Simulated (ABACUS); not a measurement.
## HfZrC2 under changes of volume

One of the cells (12.757 Å³/atom); the others are scaled copies at fixed shape and fractional positions:

```
Hf Zr C
1.0
     3.30630    0.00000    0.00000
     0.00000    3.30630    0.00000
     0.00000    0.00000    4.66789
Hf Zr C
1 1 2
Direct
  0.00000 0.00000 0.00000
  0.50000 0.50000 0.50000
  0.50000 0.50000 0.00000
  0.00000 0.00000 0.50000
```

The cell comes from a database or a generator and needn't be the stable form of this composition.

```yaml
Program: ABACUS 3.10.1
Functional: PBEsol
Potentials_or_basis: PseudoDojo NC SR 0.4.1 PBEsol standard
Cutoff: 1116 eV
Density_cutoff: 4463 eV
Basis: plane waves
k_mesh: 8 × 8 × 6
Occupations: fermi-dirac, width 0.05 eV
Spin: no spin polarisation
```

```csv
volume (Å³/atom),energy over the lowest point (meV/atom),pressure (GPa)
11.991,16.11,10.7
12.247,3.69,4.9
12.502,0.00,-0.3
12.757,4.20,-5.0
13.012,15.51,-9.2
13.267,?,?
13.522,56.78,-16.5
```

Problem. What does the run at 13.267 Å³/atom give?

Solution. Energy over the lowest point 33.24 meV/atom; pressure -13.1 GPa.

Worked out: A Birch-Murnaghan fit of order 3 (a polynomial in V^(-2/3)) to the other rows has its minimum at 12.49 Å³/atom with B0 = V·E''(V) = 243 GPa and B' = 3.9 at fixed shape and positions, which overstates the stiffness. It gives 33.23 meV/atom at 13.267 Å³/atom, against the run's 33.24, and -dE/dV = -13.0 GPa, against -13.1.

Energies are extrapolated to zero smearing.

Caveats: there are fewer bands than atomic start orbitals, so a level may be missed at k points of high symmetry.

Time and hardware: 7 timed runs behind this (PBEsol equation of state; inputs of 4 atoms) needed 16 to 19 s of wall time each (median 18 s), on 4 MPI ranks of Intel Xeon 6975P-C (Granite Rapids). Launch command: `OMP_NUM_THREADS=1 mpirun -np 4 abacus > log`. The hosts were shared with other jobs, which can slow a run.
